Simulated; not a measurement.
# HfC: a trigonal deformation path

This session takes HfC and sets out to look for other minima along a trigonal path.

Method: DFT PBE, scalar-relativistic, plane waves, PAW.

### 1 Starting point

The structure is cubic, space group Fm-3m (No. 225). The conventional cell has a = 4.650 Å, b = 4.650 Å, c = 4.650 Å, α = 90.00°, β = 90.00°, γ = 90.00°. Hf (site symmetry m-3m) has 6 C at 2.33 Å in its first shell of neighbours. C (site symmetry m-3m) has 6 Hf at 2.33 Å in its first shell of neighbours.

Coordinates:

```cif
data_structure
_symmetry_space_group_name_H-M 'P 1'
_symmetry_Int_Tables_number 1
_cell_length_a 3.2880
_cell_length_b 3.2880
_cell_length_c 3.2880
_cell_angle_alpha 60.000
_cell_angle_beta 60.000
_cell_angle_gamma 60.000
_cell_volume 25.14
loop_
_atom_site_label
_atom_site_type_symbol
_atom_site_fract_x
_atom_site_fract_y
_atom_site_fract_z
_atom_site_occupancy
Hf1 Hf 0.50000 0.50000 0.50000 1
C1 C 0.00000 0.00000 0.00000 1
```

The cell is taken as given, not relaxed at this level.

### 2 Zero of energy

Reference values: F = -15974.1437 eV; pressure 0.20 GPa; largest force 0.000 eV/Å; gap on the mesh none (metal). It was computed beforehand with the settings of the runs below.

### 3 The scan: a trigonal deformation path

At fixed volume and fractional coordinates, lengths along (0.577, 0.577, 0.577) are scaled against those across it; ρ is that ratio over its starting value.

### 4 ρ = 0.500

File input.yaml:

```yaml
crystal:
  lattice:
    - [-0.9764388137, 1.9528776273, 1.9528776273]
    - [1.9528776273, -0.9764388137, 1.9528776273]
    - [1.9528776273, 1.9528776273, -0.9764388137]
  atoms:
    - { symbol: Hf, position: [0.5, 0.5, 0.5] }
    - { symbol: C, position: [0.0, 0.0, 0.0] }
basis:
  ecutwfc: 420
kpoints:
  mp_grid: { grid: [20, 20, 20] }
hamiltonian:
  xc: pbe
scf:
  occupations: { method: gaussian, width: 0.15 }
output:
  forces: true
  stress: true
  eigenvalues: true
```

Command:

```console
$ dft run input.yaml --threads 1 --pin off --max-ram 2560MiB --backend cpu --events-out ev --progress --plain --runs-dir out
```

Further runs follow: point ρ = 2.000; ρ = 0.710; ρ = 1.410; At ρ = 0.600; ρ = 0.850; ρ = 1.200; ρ = 1.700; At ρ = 0.930; point ρ = 1.080.

What does the calculation give? Wanted: highest point.

**Answer**, as computed:

```
     quantity                         value
highest point  2836.7 meV/atom at ρ = 2.000
```

What this shows: No sampled point lies below the undisturbed cell. No further minimum shows among the sampled points. At ρ = 0.500 the cell takes another symmetry, Pm-3m, 1360.9 meV/atom from the start at this fixed volume. The runs treat Hf without spin-orbit coupling.

**Sources of the measured values.**

Hafnium carbide has the rock-salt structure ($Fm\bar{3}m$), with carbon in the octahedral holes of a face-centred cubic hafnium lattice and strong Hf–C bonds of mixed covalent, ionic and metallic character. The phase tolerates many carbon vacancies and its properties shift with carbon content, so the compiled values below are not fine tests of a calculation on stoichiometric HfC.

Reference works give the cubic cell edge as $4.638$ Å [7] and $4.64$ Å [9]; a third prints $4.641$ under the unit kX [8], though the number fits ångströms. At room temperature, zero-point motion and thermal expansion together enlarge the cell by roughly 0.1–0.2% over a static lattice, which is more than these values differ among themselves. The compiled X-ray density is $12.67$ g/cm³ [12], and a handbook gives $12.7$ g/cm³ [11]. An older handbook figure of $12.2$ g/cm³ [10] is too low for the ideal crystal with this cell.

The stiffness of the Hf–C network shows in the elastic modulus, measured by nanoindentation on a hot-pressed polycrystal at room temperature as $428 \pm 32$ GPa [1]. Compiled moduli are $433$ GPa [3] and $464$ GPa [2], the latter for hard-coating material, with a Poisson ratio of $0.18$ [2]. The first lies within the measured uncertainty and the second just above it.

Compiled mean linear expansion coefficients are $6.59 \times 10^{-6}$ K⁻¹ over 0–1200 °C [13] and $6.6 \times 10^{-6}$ K⁻¹ over 20–1500 °C [14]. An older value of $5.60 \times 10^{-6}$ K⁻¹ over 20–1000 °C [9] is low beside later measurements.

For the enthalpy of formation from the elements, compilations give $-230.1$ kJ/mol [4], $-251.04$ kJ/mol at 298 K [6] and $-60.1$ kcal/mol at 298.15 K [5]. The last two nearly coincide once converted, but both may be too negative.

In X-ray photoemission from an oxygen-deficient hafnium oxide film annealed in vacuum, a C 1s component at $282$ eV is attributed to Hf–C bonds, supported by new Hf 4f doublets [15]. It belongs to a carbide surface layer, not to bulk HfC.

Sources

[1] "High-entropy high-hardness metal carbides discovered by entropy descriptors" (2018, arXiv:1811.07730)
[2] a printed reference work, on hard coating materials and their mechanical thermal properties
[3] a printed reference work, on properties of hard compounds for cemented carbide tools
[4] a printed reference work, on thermochemical data of elements and inorganic compounds
[5] a printed reference work, on standard thermochemical properties of inorganic compounds
[6] a printed reference work, on heats of formation of ceramic compounds
[7] a printed reference work, on crystal data of ultrahigh-temperature ceramics and nitrides
[8] a printed reference work, on carbide, nitride and boride phases in superalloys
[9] a printed reference work, on properties of boride, silicide and carbide ceramics
[10] a printed reference work, on composition and properties of non-oxide ceramics
[11] a printed reference work, on thermal and electrical properties of inorganic compounds
[12] a printed reference work, on densities of metal borides and carbides
[13] a printed reference work, on physical properties of refractory transition metal compounds
[14] a printed reference work, on ultra-high temperature boride and carbide ceramics properties
[15] "Hafnium carbide formation in oxygen deficient hafnium oxide thin films" (2016, arXiv:1606.08227)

Timing: 11 of the runs behind this (PBE single point; inputs of 2 atoms) needed 6.2 to 31 s of wall time each (median 16 s), on one thread of Arm Neoverse V1 or Arm Neoverse V2. The hosts were shared, and the program was a development build.
